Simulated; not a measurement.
Input for the program (plane-wave DFT, PAW):

```yaml
crystal:
  lattice:
    - [1.4105103367, 0.8143585226, 4.891537936]
    - [-1.4105103367, 0.8143585226, 4.891537936]
    - [0.0, -1.6287170452, 4.891537936]
  atoms:
    - { symbol: Mo, position: [0.2425640922, 0.2425640922, 0.2425640922] }
    - { symbol: Mo, position: [0.7574359078, 0.7574359078, 0.7574359078] }
    - { symbol: "N", position: [0.0, 0.0, 0.0] }
basis:
  ecutwfc: 500
kpoints:
  mp_grid: { grid: [18, 18, 18] }
hamiltonian:
  xc: r2scan
scf:
  occupations: { method: gaussian, width: 0.1 }
output:
  forces: true
  stress: true
  eigenvalues: true
relax:
  adjacent_minimum: "off"
  f_tol: 0.01
  max_steps: 30
  cell: { stress_tol: 0.1, fix: [volume] }
```

Launched with
```bash
dft run input.yaml --threads 1 --pin off --max-ram 2560MiB --backend cpu --events-out ev --progress --plain --runs-dir out
```

Method: DFT r2SCAN, scalar-relativistic, plane waves, PAW.

Part of what the program printed, abridged:

```
Pseudopotentials: kind: paw
Pseudopotential: Mo, paw, valence charge 14, recommended cutoff 500 eV (meta_gga)
Pseudopotential: N, paw, valence charge 5, recommended cutoff 500 eV (meta_gga)
Functional definition: r2SCAN
Crystal: 3 atoms, lattice volume = 33.712 Å³
Basis set: ecut = 500 eV, 851 PW (Γ), FFT grids on a1−a3, a2−a3, a3, exchange–correlation on 96×96×160 points (64 copies of the dense FFT grid, shifted against one another)
Bands: 21, of which v1, the nominal top of the filled ones, is band 17 counted from 1 (16 counted from 0)
Symmetry: 12 space group operations
Space group: R-3m (ITA 166), of the structure as read, at distance tolerance 3.2e-5 Å
k-points: 580 of 5832
Initial density: superposition of atomic densities (neutral atoms: chi_scale 0, normalization atom), corrected by the library's trained network
Initial wavefunctions: pseudopotential atomic-orbital guess
Functional: x = r2scan, c = r2scan; τ floored in thin density (d = 2e-4 eV/Å³)
SCF iter   1: F=—  HF=-10320.699637 eV  |F-HF|=—  |Δ(HF+E_count)|=         —  Δρ=1.50e-2  dr2=5.71e-2  dr2_τ=1.40e-1  ethr=1.77e-3  ⟨swp⟩=5.3  Hψ=55494  notcnv=0
SCF iter   2: F=—  HF=-10320.771343 eV  |F-HF|=—  |Δ(HF+E_count)|=   7.17e-2  Δρ=8.73e-3  dr2=1.61e-2  dr2_τ=1.77e-3  ethr=1.73e-4  ⟨swp⟩=2.2  Hψ=23355  notcnv=0  defer=124
SCF iter   3: F=—  HF=-10320.774962 eV  |F-HF|=—  |Δ(HF+E_count)|=   3.62e-3  Δρ=3.62e-3  dr2=4.70e-3  dr2_τ=5.04e-4  ethr=4.88e-5  ⟨swp⟩=2.6  Hψ=18178  notcnv=0  defer=124
SCF iter   4: F=—  HF=-10320.775481 eV  |F-HF|=—  |Δ(HF+E_count)|=   5.19e-4  Δρ=7.86e-4  dr2=4.41e-4  dr2_τ=1.48e-5  ethr=1.43e-5  ⟨swp⟩=2.0  Hψ=15931  notcnv=0  defer=124
SCF iter   5: F=—  HF=-10320.775448 eV  |F-HF|=—  |Δ(HF+E_count)|=   3.33e-5  Δρ=1.90e-4  dr2=1.39e-5  dr2_τ=5.85e-7  ethr=1.34e-6  ⟨swp⟩=2.0  Hψ=15960  notcnv=0  defer=124
SCF iter   6: F=—  HF=-10320.775451 eV  |F-HF|=—  |Δ(HF+E_count)|=   2.49e-6  Δρ=4.36e-5  dr2=5.56e-7  dr2_τ=3.34e-8  ethr=4.22e-8  ⟨swp⟩=2.0  Hψ=17231  notcnv=0  defer=126
SCF iter   7: F=-10320.775451 eV  HF=-10320.775451 eV  |F-HF|=2.30e-9  |Δ(HF+E_count)|=   3.07e-7  Δρ=8.94e-6  dr2=2.46e-8  dr2_τ=1.88e-9  ethr=3.03e-10  ⟨swp⟩=6.9  Hψ=55925  notcnv=0
SCF 1 converged in 7 iterations: F = -10320.775451 eV  dr2 = 2.46e-8
relax step   1: F+E_penalty+E_count = -10320.77545090 eV  Δ(F+E_penalty+E_count) = +0.000e0 eV  max|allowed force component| = 1.667e-1 eV/Å  Δτ_max = 0.0000 Å  P = +23.144 GPa  Ω = 33.712 Å³  fix = [volume]  reactions: volume +23.144 GPa (7 SCF iters, dr2 threshold 1.00e-7 eV, accepted)
Initial density: handed on by an earlier stage of this run
Initial wavefunctions: those handed on with the density
SCF iter   1: F=—  HF=-10320.771572 eV  |F-HF|=—  |Δ(HF+E_count)|=         —  Δρ=1.34e-3  dr2=6.37e-4  dr2_τ=8.61e-3  ethr=2.38e-6  ⟨swp⟩=2.1  Hψ=63432  notcnv=0
SCF iter   2: F=—  HF=-10320.775730 eV  |F-HF|=—  |Δ(HF+E_count)|=   4.16e-3  Δρ=7.82e-4  dr2=1.78e-4  dr2_τ=7.63e-6  ethr=1.93e-6  ⟨swp⟩=2.0  Hψ=21820  notcnv=0
SCF iter   3: F=—  HF=-10320.775754 eV  |F-HF|=—  |Δ(HF+E_count)|=   2.39e-5  Δρ=3.02e-4  dr2=2.68e-5  dr2_τ=3.21e-6  ethr=5.40e-7  ⟨swp⟩=2.0  Hψ=16779  notcnv=0
SCF iter   4: F=—  HF=-10320.775750 eV  |F-HF|=—  |Δ(HF+E_count)|=   3.92e-6  Δρ=1.08e-4  dr2=7.85e-6  dr2_τ=7.44e-7  ethr=8.13e-8  ⟨swp⟩=2.0  Hψ=16121  notcnv=0
SCF iter   5: F=—  HF=-10320.775750 eV  |F-HF|=—  |Δ(HF+E_count)|=   2.93e-7  Δρ=5.80e-5  dr2=1.99e-6  dr2_τ=4.01e-8  ethr=2.38e-8  ⟨swp⟩=2.1  Hψ=14847  notcnv=0
SCF iter   6: F=-10320.775749 eV  HF=-10320.775749 eV  |F-HF|=1.07e-7  |Δ(HF+E_count)|=   2.23e-7  Δρ=2.62e-5  dr2=2.46e-7  dr2_τ=1.36e-8  ethr=9.09e-10  ⟨swp⟩=3.4  Hψ=47321  notcnv=0
SCF 2 converged in 6 iterations: F = -10320.775749 eV  dr2 = 2.46e-7
relax step   2: F+E_penalty+E_count = -10320.77574923 eV  Δ(F+E_penalty+E_count) = -2.983e-4 eV  max|allowed force component| = 1.163e-1 eV/Å  Δτ_max = 0.0065 Å  P = +22.829 GPa  Ω = 33.712 Å³  energy of the carried Pulay correction = +1.040e-16 eV  fix = [volume]  reactions: volume +22.829 GPa (6 SCF iters, dr2 threshold 3.00e-7 eV, accepted)
SCF iter   1: F=—  HF=-10320.775331 eV  |F-HF|=—  |Δ(HF+E_count)|=         —  Δρ=6.73e-4  dr2=1.45e-4  dr2_τ=1.51e-3  ethr=5.02e-7  ⟨swp⟩=2.2  Hψ=70221  notcnv=0
SCF iter   2: F=—  HF=-10320.776095 eV  |F-HF|=—  |Δ(HF+E_count)|=   7.64e-4  Δρ=3.70e-4  dr2=3.31e-5  dr2_τ=1.84e-6  ethr=4.40e-7  ⟨swp⟩=2.0  Hψ=21822  notcnv=0
SCF iter   3: F=—  HF=-10320.776101 eV  |F-HF|=—  |Δ(HF+E_count)|=   5.76e-6  Δρ=1.23e-4  dr2=4.46e-6  dr2_τ=4.53e-7  ethr=1.00e-7  ⟨swp⟩=2.1  Hψ=16448  notcnv=0
SCF iter   4: F=—  HF=-10320.776101 eV  |F-HF|=—  |Δ(HF+E_count)|=   2.80e-7  Δρ=5.03e-5  dr2=1.43e-6  dr2_τ=1.90e-7  ethr=1.35e-8  ⟨swp⟩=2.0  Hψ=16293  notcnv=0
SCF iter   5: F=-10320.776101 eV  HF=-10320.776101 eV  |F-HF|=3.87e-8  |Δ(HF+E_count)|=   9.30e-8  Δρ=2.18e-5  dr2=1.34e-7  dr2_τ=9.58e-9  ethr=9.09e-10  ⟨swp⟩=3.2  Hψ=47310  notcnv=0
SCF 3 converged in 5 iterations: F = -10320.776101 eV  dr2 = 1.34e-7
relax step   3: F+E_penalty+E_count = -10320.77610075 eV  Δ(F+E_penalty+E_count) = -3.515e-4 eV  max|allowed force component| = 1.388e-5 eV/Å  Δτ_max = 0.0027 Å  P = +22.944 GPa  Ω = 33.712 Å³  energy of the carried Pulay correction = +1.248e-16 eV  fix = [volume]  reactions: volume +22.944 GPa (5 SCF iters, dr2 threshold 3.00e-7 eV, accepted)
Initial wavefunctions: pseudopotential atomic-orbital guess (no wavefunctions were taken with the density)
SCF iter   1: F=—  HF=-10320.776101 eV  |F-HF|=—  |Δ(HF+E_count)|=         —  Δρ=2.21e-5  dr2=1.37e-7  dr2_τ=9.29e-9  ethr=1.71e-8  ⟨swp⟩=3.6  Hψ=93358  notcnv=0
SCF iter   2: F=—  HF=-10320.776101 eV  |F-HF|=—  |Δ(HF+E_count)|=   4.44e-8  Δρ=1.24e-5  dr2=6.54e-8  dr2_τ=4.39e-9  ethr=4.14e-10  ⟨swp⟩=2.0  Hψ=14466  notcnv=0
SCF iter   3: F=—  HF=-10320.776101 eV  |F-HF|=—  |Δ(HF+E_count)|=  7.08e-10  Δρ=5.09e-6  dr2=1.16e-8  dr2_τ=1.76e-9  ethr=1.98e-10  ⟨swp⟩=2.0  Hψ=15229  notcnv=0
SCF iter   4: F=—  HF=-10320.776101 eV  |F-HF|=—  |Δ(HF+E_count)|=   1.24e-9  Δρ=1.24e-6  dr2=5.53e-10  dr2_τ=3.93e-11  ethr=3.51e-11  ⟨swp⟩=2.0  Hψ=17163  notcnv=0
SCF iter   5: F=-10320.776101 eV  HF=-10320.776101 eV  |F-HF|=3.64e-12  |Δ(HF+E_count)|=  6.73e-11  Δρ=2.62e-7  dr2=2.11e-11  dr2_τ=4.09e-12  ethr=1.00e-12  ⟨swp⟩=5.1  Hψ=45724  notcnv=0
SCF 4 converged in 5 iterations: F = -10320.776101 eV  dr2 = 2.11e-11
SCF converged after 5 iterations
Free energy (F): -10320.776101 eV
Harris-Foulkes:  -10320.776101 eV  (|F-HF|=3.64e-12)
Internal energy: -10320.768141 eV  (E = F + TS)
E sigma→0 (E₀):  -10320.772121 eV
Entropy (-TS):   -0.007960 eV (-2.653 meV/atom)
Fermi energy:    22.304628 eV
--- Per-component energies (eV) ---
  E_band       = -55.588434
  E_kinetic    = 1021.663603
  E_local      = -1566.703219  (includes V_loc(G=0)·N_el)
  E_nonlocal   = 330.279017
  E_hartree    = 515.450600
  E_xc         = -419.851618
  E_vxc        = -601.226698  (∫ρ·V_xc dr)
  E_paw        = -6563.784421  (= ΣΔE_a)
  E_vpaw       = -309.166647  (= ΣTr[D̂ρ^β])
  E_aug_tail   = 0.000023  (compensation charges beyond the density's cutoff)
  E_vtau       = 38.664338  (kinetic-family band-sum trace: ∫τ·v_τ [+ j·A + Jᵃ·Aᵃ] dr)
  E_ewald      = -3637.350151
  E_core_change = -0.471972  (= ΣΔE_core)
  E_smearing   = -0.007960  (= −TS)
--- Forces (eV/Å), atoms counted from 1 ---
  atom   1  Mo     0.00000000     0.00000000    -0.00013267
  atom   2  Mo     0.00000000     0.00000000     0.00013267
  atom   3  N      0.00000000     0.00000000     0.00000000
--- Stress (GPa, compression-positive) ---
       22.959219       0.000000       0.000000
        0.000000      22.959219       0.000000
        0.000000       0.000000      22.912639
  P = ⅓ Tr σ = 22.9437 GPa (229.437 kbar)
--- Band table (eV; the first three rows and the last of 580) ---
  k-point 0: bands = ["-41.1343", "-40.9245", "-15.1619", "-13.8829", "-13.8769", "-13.8769", "-13.7381", "-13.7381", "4.1744", "13.9295", "16.7299", "16.7299", "17.9511", "20.4266", "20.6900", "20.6900", "21.6886", "23.0299", "23.0299", "23.3865", "23.3865"]
  k-point 1: bands = ["-41.1275", "-40.9207", "-15.1461", "-13.9401", "-13.8851", "-13.8588", "-13.7779", "-13.7463", "4.2105", "14.0060", "16.5010", "16.7439", "18.1255", "20.4667", "20.5898", "20.7667", "21.3965", "22.9421", "22.9571", "23.4977", "23.7034"]
  k-point 2: bands = ["-41.1079", "-40.9100", "-15.0997", "-14.0505", "-13.9088", "-13.8927", "-13.8593", "-13.7699", "4.3108", "14.2154", "16.0439", "16.7763", "18.4276", "20.2605", "20.5597", "20.8601", "20.9831", "22.8631", "22.8721", "23.6514", "24.3309"]
  k-point 579: bands = ["-41.0910", "-40.9692", "-14.7367", "-14.3534", "-13.8599", "-13.8599", "-13.7557", "-13.7557", "4.4244", "13.6074", "16.9835", "16.9835", "17.6473", "20.1842", "20.7215", "20.7215", "21.8349", "21.8349", "22.5676", "23.7986", "23.7986"]
--- Relaxed structure (3 steps of the walk, 3 accepted, 1 SCFs on fresh bases) ---
  F+E_penalty+E_count = -10320.77610070 eV   max|allowed force component| = 1.327e-4 eV/Å   (the final SCF, on the basis selected at the relaxed cell)
  cell:  # Å, volume = 33.7123 Å³
    - [1.41016193, 0.81415737, 4.89395530]
    - [-1.41016193, 0.81415737, 4.89395530]
    - [0.0, -1.62831474, 4.89395530]
  atoms:
    - { symbol: Mo, position: [0.24230251, 0.24230251, 0.24230251] }
    - { symbol: Mo, position: [0.75769748, 0.75769748, 0.75769748] }
    - { symbol: N, position: [0.0, 0.0, 0.0] }
```

The relaxation met its thresholds.

The run took 2.7 min on 1 thread of Intel(R) Xeon(R) Platinum 8259CL CPU @ 2.50GHz (Skylake/Cascade Lake) (shared host), peak memory 0.86 GiB.